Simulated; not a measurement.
# ZrB (Fm-3m): convergence with basis error

Aim: find how far basis error must go before the results for ZrB settle, at LDA. This setting moves, with any that are tied to it; all else stays.

Program: an electronic-structure code. These are calculated values, not measurements. Logs are shortened: lines on timing, memory, paths and dates and some standing lists are left out, and cuts for length are marked.

### Step 1. The structure

The structure is cubic, space group Fm-3m (No. 225). Conventional cell: a = 4.650 Å, b = 4.650 Å, c = 4.650 Å, α = 90.00°, β = 90.00°, γ = 90.00°. Around Zr (site symmetry m-3m) lie 6 B at 2.33 Å. B (site symmetry m-3m) has 6 Zr at 2.33 Å as nearest neighbours.

### Step 2. With basis error 0.03 eV/atom

File input.yaml:

```yaml
crystal:
  lattice:
    - [0.0, 2.325, 2.325]
    - [2.325, 0.0, 2.325]
    - [2.325, 2.325, 0.0]
  atoms:
    - { symbol: Zr, position: [0.0, 0.0, 0.0] }
    - { symbol: B, position: [0.5, 0.5, 0.5] }
kpoints:
  mp_grid: { grid: [10, 10, 10] }
scf:
  occupations: { method: fermi_dirac, width: 0.05 }
hamiltonian:
  xc: lda
  pseudopotentials: { kind: all_electron, lapw: { basis_error: 0.03 } }
output:
  forces: true
  stress: true
  eigenvalues: true
```

Potentials or basis: all-electron LAPW, scalar-relativistic.

On the command line:

```
$ dft run input.yaml --threads 1 --pin off --max-ram 3072MiB --backend cpu --events-out ev --progress --plain --runs-dir out
```

Run time: 1.1 s. Hardware: 1 thread of AMD EPYC 9R45 (Zen 5), shared host; peak memory 0.26 GiB.

What came out:

| Item | Value |
| --- | --- |
| Free energy | -98491.4874 eV |
| Pressure | 25.2 GPa |
| Band gap on the k mesh | none (metal or under the smearing width) |

### Step 3. With basis error 0.01 eV/atom

Edit input.yaml of step 2 so:

```diff
@@ -14,3 +14,3 @@
   xc: lda
-  pseudopotentials: { kind: all_electron, lapw: { basis_error: 0.03 } }
+  pseudopotentials: { kind: all_electron, lapw: { basis_error: 0.01 } }
 output:
```

Potentials or basis: all-electron LAPW, scalar-relativistic.

On the command line:

```
$ dft run input.yaml --threads 1 --pin off --max-ram 3072MiB --backend cpu --events-out ev --progress --plain --runs-dir out
```

Wall time 1.4 s (1 thread of AMD EPYC 9R45 (Zen 5), shared host); peak memory 0.28 GiB.

Results:

```yaml
Free_energy: -98491.4982 eV
Pressure: 25.1 GPa
Band_gap_on_the_k_mesh: none (metal or under the smearing width)
```

### Step 4. With basis error 0.003 eV/atom

Edit input.yaml of step 3 so:

```diff
@@ -14,3 +14,3 @@
   xc: lda
-  pseudopotentials: { kind: all_electron, lapw: { basis_error: 0.01 } }
+  pseudopotentials: { kind: all_electron, lapw: { basis_error: 0.003 } }
 output:
```

On the command line:

```
$ dft run input.yaml --threads 1 --pin off --max-ram 3072MiB --backend cpu --events-out ev --progress --plain --runs-dir out
```

Run time: 1.8 s. Hardware: 1 thread of AMD EPYC 9R45 (Zen 5), shared host; peak memory 0.3 GiB.

What came out:

```yaml
Free_energy: -98491.5020 eV
Pressure: 25.1 GPa
Band_gap_on_the_k_mesh: none (metal or under the smearing width)
```

### Step 5. With basis error 0.001 eV/atom

Edit input.yaml of step 4 so:

```diff
@@ -14,3 +14,3 @@
   xc: lda
-  pseudopotentials: { kind: all_electron, lapw: { basis_error: 0.003 } }
+  pseudopotentials: { kind: all_electron, lapw: { basis_error: 0.001 } }
 output:
```

On the command line:

```
$ dft run input.yaml --threads 1 --pin off --max-ram 3072MiB --backend cpu --events-out ev --progress --plain --runs-dir out
```

Wall time 2.2 s (1 thread of AMD EPYC 9R45 (Zen 5), shared host); peak memory 0.32 GiB.

Results:

```
Free energy            : -98491.5032 eV
Pressure               : 25.1 GPa
Band gap on the k mesh : none (metal or under the smearing width)
```

### Step 6. With basis error 0.0003 eV/atom

Edit input.yaml of step 5 so:

```diff
@@ -14,3 +14,3 @@
   xc: lda
-  pseudopotentials: { kind: all_electron, lapw: { basis_error: 0.001 } }
+  pseudopotentials: { kind: all_electron, lapw: { basis_error: 0.0003 } }
 output:
```

Potentials or basis: all-electron LAPW, scalar-relativistic.

On the command line:

```
$ dft run input.yaml --threads 1 --pin off --max-ram 3072MiB --backend cpu --events-out ev --progress --plain --runs-dir out
```

It took 2.8 s on 1 thread of AMD EPYC 9R45 (Zen 5), shared host; peak memory 0.35 GiB.

It converged, with:

- Free energy: -98491.5037 eV
- Pressure: 25.1 GPa
- Band gap on the k mesh: none (metal or under the smearing width)

### Step 7. With basis error 0.0001 eV/atom

Edit input.yaml of step 6 so:

```diff
@@ -14,3 +14,3 @@
   xc: lda
-  pseudopotentials: { kind: all_electron, lapw: { basis_error: 0.0003 } }
+  pseudopotentials: { kind: all_electron, lapw: { basis_error: 0.0001 } }
 output:
```

Potentials or basis: all-electron LAPW, scalar-relativistic.

On the command line:

```
$ dft run input.yaml --threads 1 --pin off --max-ram 3072MiB --backend cpu --events-out ev --progress --plain --runs-dir out
```

Standard output:

```text
Warning: RAYON_NUM_THREADS=1 ignored (pool sized by the plan → 1); use --threads N
LAPW: plane waves up to 9.109 Å⁻¹, error target 1.0e-4 eV per atom; small_component_spin mean_spin; B in spheres of 1.008 Å, 5 of its electrons in bands, Dirac shells []; Zr in spheres of 1.317 Å, 30 of its electrons in bands, Dirac shells [] (how accurate: hamiltonian.pseudopotentials.lapw.basis_error, Limitations)
Engine: dft, x86_64-unknown-linux-gnu
Pseudopotentials: kind: all_electron
Pseudopotential: Zr, LAPW, valence charge 30, lapw/all_electron/scalar/gaussian/Zr, Koelling and Harmon's equation, gaussian nucleus
Pseudopotential: B, LAPW, valence charge 5, lapw/all_electron/scalar/gaussian/B, Koelling and Harmon's equation, gaussian nucleus
Functional definition: SPW92
  exchange = slater_x
  correlation = pw_c
Crystal: 2 atoms, lattice volume = 25.136 Å³
Basis set: ecut = 316.1288529690067 eV, 331 PW (Γ), exchange–correlation at level 2
Bands: 22, of which v1, the nominal top of the filled ones, is band 18 counted from 1 (17 counted from 0)
Symmetry: 48 space group operations
Space group: Fm-3m (ITA 225), of the structure as read, at distance tolerance 2.9e-5 Å
k-points: 47 of 1000
Non-local potential: Zr, projectors of the file, none
Non-local potential: B, projectors of the file, none
Initial density: superposition of atomic densities (chi_scale 0.1, normalization cell, long waves kept (reshape's long-wave potential 0.00 eV rms))
Initial wavefunctions: plane waves of lowest kinetic energy (no species holds an atomic orbital)
Functional: x = slater, c = lda
iter 1 solved again at ethr=5.74e-3 eV; its pass at ethr=1.00e-1 eV (dr2=2.01e0 eV) is discarded
SCF iter   1: F=—  HF=-98492.306245 eV  |F-HF|=—  |Δ(HF+E_count)|=         —  Δρ=7.51e-2  dr2=2.01e0  ethr=5.74e-3  ⟨swp⟩=2.0  Hψ=6926  notcnv=0
preconditioner: auto → Kerker (q_TF=auto, 2.883 Å⁻¹)  [metal: Δε(μ)=0.039 eV  Ē_g=18.128 eV  σ=0.050 eV  W_gap=0.19  n_scr=14 (ndim 8)  ℏωp=26.7 eV  f_vac=0.000  D(μ)=1.13/eV (n_scr^D=14)]
SCF iter   2: F=—  HF=-98491.563548 eV  |F-HF|=—  |Δ(HF+E_count)|=   7.43e-1  Δρ=2.74e-2  dr2=2.76e-1  ethr=5.74e-3  ⟨swp⟩=2.9  Hψ=2864  notcnv=0
SCF iter   3: F=—  HF=-98491.515081 eV  |F-HF|=—  |Δ(HF+E_count)|=         —  Δρ=1.45e-2  dr2=7.94e-2  ethr=7.87e-4  ⟨swp⟩=2.0  Hψ=3183  notcnv=0
the basis was enlarged: its passes take 883.0 KiB over the memory plan, 1 of 1 planned eigensolver slots
iter 4 solved again at ethr=1.62e-6 eV; its pass at ethr=2.27e-4 eV (dr2=5.68e-4 eV) is discarded
SCF iter   4: F=—  HF=-98491.505017 eV  |F-HF|=—  |Δ(HF+E_count)|=   1.01e-2  Δρ=1.89e-3  dr2=5.70e-4  ethr=1.62e-6  ⟨swp⟩=2.3  Hψ=5313  notcnv=0
SCF iter   5: F=—  HF=-98491.503802 eV  |F-HF|=—  |Δ(HF+E_count)|=   1.22e-3  Δρ=1.07e-3  dr2=2.60e-4  ethr=1.62e-6  ⟨swp⟩=2.0  Hψ=2982  notcnv=0
SCF iter   6: F=—  HF=-98491.503778 eV  |F-HF|=—  |Δ(HF+E_count)|=   2.38e-5  Δρ=3.91e-4  dr2=5.24e-5  ethr=7.42e-7  ⟨swp⟩=2.0  Hψ=2982  notcnv=0
SCF iter   7: F=—  HF=-98491.503771 eV  |F-HF|=—  |Δ(HF+E_count)|=   6.84e-6  Δρ=5.94e-5  dr2=7.34e-7  ethr=1.50e-7  ⟨swp⟩=2.0  Hψ=2982  notcnv=0
SCF iter   8: F=—  HF=-98491.503771 eV  |F-HF|=—  |Δ(HF+E_count)|=   6.04e-8  Δρ=2.32e-5  dr2=1.58e-7  ethr=2.10e-9  ⟨swp⟩=2.0  Hψ=2982  notcnv=0
SCF iter   9: F=-98491.503771 eV  HF=-98491.503771 eV  |F-HF|=1.69e-9  |Δ(HF+E_count)|=   4.40e-8  Δρ=2.90e-6  dr2=1.58e-9  ethr=4.50e-10  ⟨swp⟩=2.8  Hψ=3061  notcnv=0
SCF 1 converged in 9 iterations: F = -98491.503771 eV  dr2 = 1.58e-9
SCF converged after 9 iterations
Free energy (F): -98491.503771 eV
Harris-Foulkes:  -98491.503771 eV  (|F-HF|=1.69e-9)
Internal energy: -98491.495365 eV  (E = F + TS)
E sigma→0 (E₀):  -98491.499568 eV
Entropy (-TS):   -0.008406 eV (-4.203 meV/atom)
Fermi energy:    16.018695 eV
--- Per-component energies (eV) ---
  E_band       = -4343.869641
  E_kinetic    = 101686.415329
  E_xc         = -3110.633064
  E_electrostatic = -197067.277631  (all electrons and nuclei)
  E_smearing   = -0.008406  (= −TS)
  E_closure    = 0.000000  (closes the sum)
  E_atoms      = -98475.398717  (free atoms, spherical and without spin; not in F)
  Σ components = -98491.503771   (vs F -98491.503771, Δ=0.00e0)
  Basis errors (estimates in eV, not in F): energy 3.3e-5 per atom: plane waves 3.0e-5 (1.7e-5 summed), levels above the bands 3.2e-36, relativity 5.6e-9, radial functions 3.0e-6, core shells 6.1e-13; eigenvalues (radial functions only) 3.7e-7; not estimated: angular momenta, meshes, grids; target (lapw.basis_error) 1.0e-4; muffin-tin radii B 1.008 Å, Zr 1.317 Å
--- Forces (eV/Å), atoms counted from 1 ---
  atom   1  Zr    -0.00000000     0.00000000    -0.00000000
  atom   2  B      0.00000000    -0.00000000     0.00000000
  max |Σ_I F_I| component: 5.59e-31 eV/Å
--- Stress (GPa, compression-positive) ---
       25.123121      -0.000000       0.000000
       -0.000000      25.123121      -0.000000
        0.000000      -0.000000      25.123121
  P = ⅓ Tr σ = 25.1231 GPa (251.231 kbar)
--- Band table (eV; the first three rows and the last of 47) ---
  k-point 0: bands = ["-379.0442", "-292.6386", "-292.6386", "-292.6386", "-153.2656", "-150.4571", "-150.4571", "-150.4571", "-150.4430", "-150.4430", "-30.6106", "-8.4035", "-8.4035", "-8.4035", "7.8007", "17.9108", "17.9108", "17.9108", "19.7238", "19.7238", "19.8271", "19.8271"]
  k-point 1: bands = ["-379.0442", "-292.6386", "-292.6386", "-292.6386", "-153.2656", "-150.4571", "-150.4571", "-150.4571", "-150.4430", "-150.4430", "-30.5991", "-8.5027", "-8.4127", "-8.4127", "8.0741", "17.1573", "17.6253", "17.6253", "18.6016", "18.6016", "20.2007", "21.7709"]
  k-point 2: bands = ["-379.0442", "-292.6386", "-292.6386", "-292.6386", "-153.2656", "-150.4571", "-150.4571", "-150.4571", "-150.4430", "-150.4430", "-30.5688", "-8.7545", "-8.4368", "-8.4368", "8.8249", "15.8341", "16.4230", "16.4230", "19.1044", "19.1044", "20.6822", "24.0160"]
  k-point 46: bands = ["-379.0442", "-292.6386", "-292.6386", "-292.6386", "-153.2656", "-150.4571", "-150.4571", "-150.4571", "-150.4430", "-150.4430", "-30.4473", "-9.0937", "-8.9290", "-8.7496", "10.5248", "14.9560", "15.2436", "15.3348", "20.4340", "21.8924", "22.9295", "24.1657"]
```

Wall time 3.2 s (1 thread of AMD EPYC 9R45 (Zen 5), shared host); peak memory 0.37 GiB.

Results:

* Free energy: -98491.5038 eV
* Pressure: 25.1 GPa
* Band gap on the k mesh: none (metal or under the smearing width)

### Step 8. Result

| basis error | energy less the tightest run, at zero smearing (meV/atom) | SCF cycles | CPU time (s) | peak memory (GiB) |
| --- | --- | --- | --- | --- |
| 0.03 eV/atom | 8.21 | 8 | 1.1 | 0.26 |
| 0.01 eV/atom | 2.76 | 8 | 1.4 | 0.28 |
| 0.003 eV/atom | 0.86 | 9 | 1.8 | 0.3 |
| 0.001 eV/atom | 0.27 | 9 | 2.2 | 0.32 |
| 0.0003 eV/atom | 0.05 | 9 | 2.8 | 0.35 |
| 0.0001 eV/atom | 0.00 | 9 | 3.2 | 0.37 |

Against the tightest run, the energy stays within 1 meV/atom from 0.003 eV/atom on. The tightest run that finished is the yardstick and may itself not be fully converged.

Caveats: so large a pressure means that the cell lies far from this level's equilibrium, or that cutoff or potentials fall short.
